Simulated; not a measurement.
InAg$_{3}$: what a set of calculations says

Plane-wave DFT with scalar-relativistic PAW potentials. The crystal relaxes under PBE to Pm-3m with a = 4.235 Å, 18.99 Å³/atom. No spin polarisation.

Space group Pm-3m (No. 221). a = 4.235 Å, b = 4.235 Å, c = 4.235 Å, α = 90.00°, β = 90.00°, γ = 90.00°
```tsv
atom	site	symmetry	x	y	z
In	1a	m-3m	0.0000	0.0000	0.0000
Ag	3c	4/mm.m	0.0000	0.5000	0.5000
```

Each line comes from a run of its own, at the level named and at that level's relaxed cell.

- Compression. PBE: B0 = 79 GPa, B' = 5.8.
- Elasticity. PBEsol: B = 104, G = 26, E = 73 GPa, ν = 0.38 (Hill).
- Under pressure. PBEsol: at 90 GPa the volume is 71.5 % of its rest value, relaxed within the start's symmetry (group found there: Pm-3m).

All values are for 0 K without zero-point motion.

Time and hardware: 17 of the runs behind this took 5.6 s to 3.7 min of wall time each (median 18 s), on one thread of Arm Neoverse N1 or Arm Neoverse V1 (where recorded). Some shared hosts; development build.
